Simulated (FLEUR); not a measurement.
# SmS (Fm-3m) in FLEUR: a series of runs

One crystal, SmS, is run at these levels: PBEsol; tasks: equation of state.

Everything below comes from runs of FLEUR MaX-R8.1 (later development tree). Logs are shortened: lines on timing, memory, paths and dates and some standing lists are left out, and cuts for length are marked.

### Step 1. The structure

Symmetry: Fm-3m, No. 225, cubic system. The conventional cell has a = 5.880 Å, b = 5.880 Å, c = 5.880 Å, α = 90.00°, β = 90.00°, γ = 90.00°. Around Sm (site symmetry m-3m) lie 6 S at 2.94 Å. Around S (site symmetry m-3m) lie 6 Sm at 2.94 Å.

### Step 2. Equation of state, PBEsol, collinear spin, ferromagnetic start, 23.89 Å³/atom (volume scaled by 0.94)

inp.xml reads:

```xml
<?xml version="1.0" encoding="UTF-8" standalone="no"?>
<fleurInput fleurInputVersion="0.39">
   <comment>
      SmS                                                                                                 
   </comment>
   <calculationSetup>
      <cutoffs Kmax="4.58" Gmax="14.2" GmaxXC="14.2" numbands="0"/>
      <scfLoop itmax="60" minDistance="0.00001" maxIterBroyd="15" imix="Anderson" alpha="0.05" precondParam="0.0" spinf="2.0" sdNocoIR="T"/>
      <coreElectrons ctail="T" frcor="F" kcrel="0" coretail_lmax="0"/>
      <xcFunctional name="PBEs" relativisticCorrections="F"/>
      <magnetism jspins="2"/>
      <soc l_soc="F" theta="0.0" phi="0.0" spav="F"/>
      <expertModes spex="0" secvar="F"/>
      <geometryOptimization l_f="F" forcealpha="1.0" forcemix="BFGS" epsdisp="0.0005" epsforce="0.0002"/>
      <ldaU l_linMix="F" mixParam="0.05" spinf="1.0"/>
   </calculationSetup>
   <cell>
      <bzIntegration valenceElectrons="22.0" mode="hist" fermiSmearingEnergy="0.00183747">
         <kPointListSelection listName="default-1"/>
         <!-- k-points included here -->
         <xi:include xmlns:xi="http://www.w3.org/2001/XInclude" href="kpts.xml"> </xi:include>
      </bzIntegration>
      <!-- symmetry operations included here -->
      <xi:include xmlns:xi="http://www.w3.org/2001/XInclude" href="sym.xml"> </xi:include>
      <bulkLattice scale="0.9795861087">
         <bravaisMatrix>
            <row-1>    0.0000000000000000     5.5557948063239992     5.5557948063239992</row-1>
            <row-2>    5.5557948063239992     0.0000000000000000     5.5557948063239992</row-2>
            <row-3>    5.5557948063239992     5.5557948063239992     0.0000000000000000</row-3>
         </bravaisMatrix>
      </bulkLattice>
   </cell>
   <atomSpecies>
      <species name="Samarium (5.001" element="Sm" atomicNumber="62">
         <mtSphere radius="2.66" gridPoints="879" logIncrement="0.015"/>
         <atomicCutoffs lmax="10" lnonsphr="10"/>
         <electronConfig flipSpins="F">
            <coreConfig>(1s1/2) (2s1/2) (2p1/2) (2p3/2) (3s1/2) (3p1/2) (3p3/2) (4s1/2) (3d3/2) (3d5/2) (4p1/2) (4p3/2) (4d3/2) (4d5/2)</coreConfig>
            <valenceConfig>(5s1/2) (5p1/2) (5p3/2) (6s1/2) (4f5/2) (4f7/2)</valenceConfig>
            <stateOccupation state="(4f5/2)" spinUp="2.0719285714286" spinDown="0.4995"/>
            <stateOccupation state="(4f7/2)" spinUp="3.4285714285714" spinDown="0.0"/>
         </electronConfig>
         <energyParameters s="6" p="5" d="5" f="4"/>
         <lo type="SCLO" l="0" n="5" eDeriv="0"/>
         <lo type="HELO" l="1" n="6" eDeriv="0"/>
         <lo type="HELO" l="1" n="6" eDeriv="1"/>
         <lo type="SCLO" l="2" n="5" eDeriv="2"/>
         <lo type="SCLO" l="3" n="4" eDeriv="2"/>
      </species>
      <species name="Sulfur (S)" element="S" atomicNumber="16">
         <mtSphere radius="2.14" gridPoints="731" logIncrement="0.016"/>
         <atomicCutoffs lmax="9" lnonsphr="9"/>
         <electronConfig flipSpins="F">
            <coreConfig>(1s1/2) (2s1/2) (2p1/2) (2p3/2)</coreConfig>
            <valenceConfig>(3s1/2) (3p1/2) (3p3/2)</valenceConfig>
            <stateOccupation state="(3p1/2)" spinUp="0.666667" spinDown="0.666667"/>
            <stateOccupation state="(3p3/2)" spinUp="1.333333" spinDown="1.333333"/>
         </electronConfig>
         <energyParameters s="3" p="3" d="3" f="4"/>
         <lo type="SCLO" l="0" n="3" eDeriv="2"/>
         <lo type="SCLO" l="1" n="3" eDeriv="2"/>
         <lo type="SCLO" l="2" n="3" eDeriv="2"/>
         <lo type="SCLO" l="3" n="4" eDeriv="2"/>
      </species>
   </atomSpecies>
   <atomGroups>
      <atomGroup species="Samarium (5.001">
         <relPos label="                   1">1.000/2.000 1.000/2.000 1.000/2.000</relPos>
         <force calculate="T" relaxXYZ="TTT"/>
      </atomGroup>
      <atomGroup species="Sulfur (S)">
         <relPos label="                   2">.0000000000 .0000000000 .0000000000</relPos>
         <force calculate="T" relaxXYZ="TTT"/>
      </atomGroup>
   </atomGroups>
   <output dos="F" band="F" slice="F">
      <checks vchk="F" cdinf="F"/>
      <bandDOS minEnergy="-.5*Htr" maxEnergy="0.5*Htr" sigma="0.015" storeEVData="T"/>
      <vacuumDOS vacdos="F" integ="F" star="F" nstars="0" locx1="0.0" locy1="0.0" locx2="0.0" locy2="0.0" nstm="0" tworkf="0.0"/>
      <unfoldingBand unfoldBand="F" supercellX="1" supercellY="1" supercellZ="1"/>
      <plotting iplot="0" polar="F">
         <plot TwoD="T" vec1="  1.0  0.0  0.0" vec2="  0.0  1.0  0.0" vec3="  0.0  0.0  1.0" zero="  0.0  0.0  0.0" file="plot"/>
      </plotting>
      <chargeDensitySlicing numkpt="0" minEigenval="0.0" maxEigenval="0.0" nnne="0" pallst="F"/>
      <specialOutput eonly="F"/>
      <moessbauerParams electricFieldGradient="T" isomerShift="T" coreHyperfine="T" valenceHyperfine="T"/>
      <magneticCircularDichroism mcd="F" energyLo="-10.0" energyUp="0.0"/>
   </output>
  <!-- We include the file relax.xml here to enable relaxations (see documentation) -->
  <xi:include xmlns:xi="http://www.w3.org/2001/XInclude" href="relax.xml"> <xi:fallback/> </xi:include>
</fleurInput>
```

Potentials or basis: all-electron, FLAPW.

On the command line:

```bash
$ inpgen -f crystal.txt -profile fastHighL
$ # inp.xml edited to the form shown
$ fleur_MPI
```

Log:

```text
Welcome to FLEUR        (www.flapw.de)
      MaX-Release 8.1          (www.max-centre.eu)

 ========== k-point set info ==========
 Selected k-point list: default-1
 k-point list type: mesh
 8 x 8 x 8
 Number of k points: 29

 ------------Calculation Setup---------------------------
 Number of MPI-tasks      :            1
 Number of PE/node        :            1
 Number of OMP-threads    :            1
 Most efficient MPI parallelization for:
           1          29
 Additional eigenvalue parallelization possible
 Number of basis functions:          614
 Approximate size of matrices (H+S) per k-point:         0.006 GB
 --------------------------------------------------------
 Iteration:     1   Distance:      45.53749377 me/bohr^3
 Iteration:     2   Distance:      10.24022063 me/bohr^3
 Iteration:     3   Distance:      11.65694764 me/bohr^3
 Iteration:     4   Distance:      21.23552970 me/bohr^3
 Iteration:     5   Distance:      13.39624996 me/bohr^3
 Iteration:     6   Distance:       4.71393334 me/bohr^3
 Iteration:     7   Distance:       2.73676872 me/bohr^3
 Iteration:     8   Distance:       3.07186411 me/bohr^3
 Iteration:     9   Distance:       1.60562876 me/bohr^3
 Iteration:    10   Distance:       1.56258141 me/bohr^3
[... 12 lines left out ...]
 Iteration:    23   Distance:       0.02741259 me/bohr^3
 Iteration:    24   Distance:       0.02078282 me/bohr^3
 Iteration:    25   Distance:       0.00409358 me/bohr^3
 Iteration:    26   Distance:       0.00514795 me/bohr^3
 Iteration:    27   Distance:       0.00049414 me/bohr^3
 Iteration:    28   Distance:       0.00010988 me/bohr^3
 Iteration:    29   Distance:       0.00003645 me/bohr^3
 Iteration:    30   Distance:       0.00003306 me/bohr^3
 Iteration:    31   Distance:       0.00002361 me/bohr^3
 Iteration:    32   Distance:       0.00000812 me/bohr^3

 ********************************************************************
 Run finished successfully
 Stop message:
   all done
 ********************************************************************
```

It took 4.5 min on 1 thread of Arm Neoverse V2, shared host; peak memory 0.08 GiB.

What came out:

* Free energy: -294694.8349 eV
* Band gap on the k mesh: none (metal or under the smearing width)
* Net moment: 5.88 μB per cell
* Site moments: Sm +5.66; S -0.07 μB
* Valence electrons inside the program's atomic spheres: Sm 13.83; S 4.39 (radii Sm 2.66, S 2.14 bohr)

Caveat: the magnetic or orbital state may not be the lowest; spin-orbit coupling is left out, which moves the levels of the heavy elements; without U or exact exchange the f levels are misplaced, which can close gaps and shift moments and volumes.

### Step 3. Equation of state, PBEsol, collinear spin, ferromagnetic start, 24.40 Å³/atom (volume scaled by 0.96)

inp.xml, as its differences from that of step 2:

```diff
@@ -24,3 +24,3 @@
       <xi:include xmlns:xi="http://www.w3.org/2001/XInclude" href="sym.xml"> </xi:include>
-      <bulkLattice scale="0.9795861087">
+      <bulkLattice scale="0.9864848297">
          <bravaisMatrix>
```

Potentials or basis: all-electron, FLAPW.

On the command line:

```bash
$ inpgen -f crystal.txt -profile fastHighL
$ # inp.xml edited to the form shown
$ fleur_MPI
```

Wall time 4.2 min (1 thread of Arm Neoverse V2, shared host); peak memory 0.09 GiB.

The run converged. Its results:

```yaml
Free_energy: -294694.8194 eV
Band_gap_on_the_k_mesh: none (metal or under the smearing width)
Net_moment: 5.90 μB per cell
Site_moments: Sm +5.67; S -0.07 μB
Valence_electrons_inside_the_program's_atomic_spheres: Sm 13.81; S 4.38 (radii Sm 2.66, S 2.14 bohr)
```

Caveat: the magnetic or orbital state may not be the lowest; spin-orbit coupling is left out, which moves the levels of the heavy elements; without U or exact exchange the f levels are misplaced, which can close gaps and shift moments and volumes.

### Step 4. Equation of state, PBEsol, collinear spin, ferromagnetic start, 24.90 Å³/atom (volume scaled by 0.98)

inp.xml, as its differences from that of step 3:

```diff
@@ -24,3 +24,3 @@
       <xi:include xmlns:xi="http://www.w3.org/2001/XInclude" href="sym.xml"> </xi:include>
-      <bulkLattice scale="0.9864848297">
+      <bulkLattice scale="0.9932883884">
          <bravaisMatrix>
```

On the command line:

```bash
$ inpgen -f crystal.txt -profile fastHighL
$ # inp.xml edited to the form shown
$ fleur_MPI
```

It took 4.5 min on 1 thread of Arm Neoverse V2, shared host; peak memory 0.09 GiB.

Results (log left out):

```yaml
Free_energy: -294694.7973 eV
Band_gap_on_the_k_mesh: none (metal or under the smearing width)
Net_moment: 5.92 μB per cell
Site_moments: Sm +5.68; S -0.07 μB
Valence_electrons_inside_the_program's_atomic_spheres: Sm 13.80; S 4.37 (radii Sm 2.66, S 2.14 bohr)
```

Caveat: the magnetic or orbital state may not be the lowest; spin-orbit coupling is left out, which moves the levels of the heavy elements; without U or exact exchange the f levels are misplaced, which can close gaps and shift moments and volumes.

### Step 5. Equation of state, PBEsol, collinear spin, ferromagnetic start, 25.41 Å³/atom

inp.xml, as its differences from that of step 4:

```diff
@@ -24,3 +24,3 @@
       <xi:include xmlns:xi="http://www.w3.org/2001/XInclude" href="sym.xml"> </xi:include>
-      <bulkLattice scale="0.9932883884">
+      <bulkLattice scale="1.0000000000">
          <bravaisMatrix>
```

On the command line:

```bash
$ inpgen -f crystal.txt -profile fastHighL
$ # inp.xml edited to the form shown
$ fleur_MPI
```

Wall time 5.6 min (1 thread of Arm Neoverse V2, shared host); peak memory 0.08 GiB.

The run converged. Its results:

```
Free energy                                           : -294694.7695 eV
Band gap on the k mesh                                : none (metal or under the smearing width)
Net moment                                            : 5.93 μB per cell
Site moments                                          : Sm +5.70; S -0.07 μB
Valence electrons inside the program's atomic spheres : Sm 13.79; S 4.36 (radii Sm 2.66, S 2.14 bohr)
```

Caveat: the magnetic or orbital state may not be the lowest; spin-orbit coupling is left out, which moves the levels of the heavy elements; without U or exact exchange the f levels are misplaced, which can close gaps and shift moments and volumes.

### Step 6. Equation of state, PBEsol, collinear spin, ferromagnetic start, 25.92 Å³/atom (volume scaled by 1.02)

inp.xml, as its differences from that of step 5:

```diff
@@ -24,3 +24,3 @@
       <xi:include xmlns:xi="http://www.w3.org/2001/XInclude" href="sym.xml"> </xi:include>
-      <bulkLattice scale="1.0000000000">
+      <bulkLattice scale="1.0066227096">
          <bravaisMatrix>
```

Potentials or basis: all-electron, FLAPW.

On the command line:

```bash
$ inpgen -f crystal.txt -profile fastHighL
$ # inp.xml edited to the form shown
$ fleur_MPI
```

It took 5.6 min on 1 thread of Arm Neoverse V2, shared host; peak memory 0.09 GiB.

The run converged. Its results:

```
Free energy                                           : -294694.7365 eV
Band gap on the k mesh                                : none (metal or under the smearing width)
Net moment                                            : 5.95 μB per cell
Site moments                                          : Sm +5.71; S -0.07 μB
Valence electrons inside the program's atomic spheres : Sm 13.77; S 4.35 (radii Sm 2.66, S 2.14 bohr)
```

Caveat: the magnetic or orbital state may not be the lowest; spin-orbit coupling is left out, which moves the levels of the heavy elements; without U or exact exchange the f levels are misplaced, which can close gaps and shift moments and volumes.

### Step 7. Equation of state, PBEsol, collinear spin, ferromagnetic start, 26.43 Å³/atom (volume scaled by 1.04)

inp.xml, as its differences from that of step 6:

```diff
@@ -24,3 +24,3 @@
       <xi:include xmlns:xi="http://www.w3.org/2001/XInclude" href="sym.xml"> </xi:include>
-      <bulkLattice scale="1.0066227096">
+      <bulkLattice scale="1.0131594038">
          <bravaisMatrix>
```

On the command line:

```bash
$ inpgen -f crystal.txt -profile fastHighL
$ # inp.xml edited to the form shown
$ fleur_MPI
```

It took 4.9 min on 1 thread of Arm Neoverse V2, shared host; peak memory 0.09 GiB.

It converged, with:

| Property | Result |
| --- | --- |
| Free energy | -294694.6990 eV |
| Band gap on the k mesh | none (metal or under the smearing width) |
| Net moment | 5.96 μB per cell |
| Site moments | Sm +5.72; S -0.07 μB |
| Valence electrons inside the program's atomic spheres | Sm 13.76; S 4.34 (radii Sm 2.66, S 2.14 bohr) |

Caveat: the magnetic or orbital state may not be the lowest; spin-orbit coupling is left out, which moves the levels of the heavy elements; without U or exact exchange the f levels are misplaced, which can close gaps and shift moments and volumes.

### Step 8. Equation of state, PBEsol, collinear spin, ferromagnetic start, 26.94 Å³/atom (volume scaled by 1.06)

inp.xml, as its differences from that of step 7:

```diff
@@ -24,3 +24,3 @@
       <xi:include xmlns:xi="http://www.w3.org/2001/XInclude" href="sym.xml"> </xi:include>
-      <bulkLattice scale="1.0131594038">
+      <bulkLattice scale="1.0196128224">
          <bravaisMatrix>
```

On the command line:

```bash
$ inpgen -f crystal.txt -profile fastHighL
$ # inp.xml edited to the form shown
$ fleur_MPI
```

Run time: 4.9 min. Hardware: 1 thread of Arm Neoverse V2, shared host; peak memory 0.09 GiB.

The run converged. Its results:

| Quantity | Value |
| --- | --- |
| Free energy | -294694.6573 eV |
| Band gap on the k mesh | none (metal or under the smearing width) |
| Net moment | 5.96 μB per cell |
| Site moments | Sm +5.73; S -0.07 μB |
| Valence electrons inside the program's atomic spheres | Sm 13.75; S 4.33 (radii Sm 2.66, S 2.14 bohr) |

Caveat: the magnetic or orbital state may not be the lowest; spin-orbit coupling is left out, which moves the levels of the heavy elements; without U or exact exchange the f levels are misplaced, which can close gaps and shift moments and volumes.

### Step 9. Equation of state, PBEsol, collinear spin, program default start

Potentials or basis: all-electron, FLAPW.

This step only gathers the single runs of the series.

What came out:

| Quantity | Value |
| --- | --- |
| Equilibrium volume | 23.12 Å³/atom (rough: see the caveat) |
| Bulk modulus | 62 GPa (rough) |

Energy against volume, from the lowest point:
| volume (Å³/atom) | energy (meV/atom) |
| --- | --- |
| 23.887 | 0.00 |
| 24.396 | 7.76 |
| 24.904 | 18.81 |
| 25.412 | 32.73 |
| 25.920 | 49.22 |
| 26.429 | 68.00 |
| 26.937 | 88.84 |

Caveat: the magnetic or orbital state may not be the lowest; the minimum lies near or beyond the end of the volumes run; spin-orbit coupling is left out, which moves the levels of the heavy elements; without U or exact exchange the f levels are misplaced, which can close gaps and shift moments and volumes. The state reached can hang on the start; a lower one may exist.
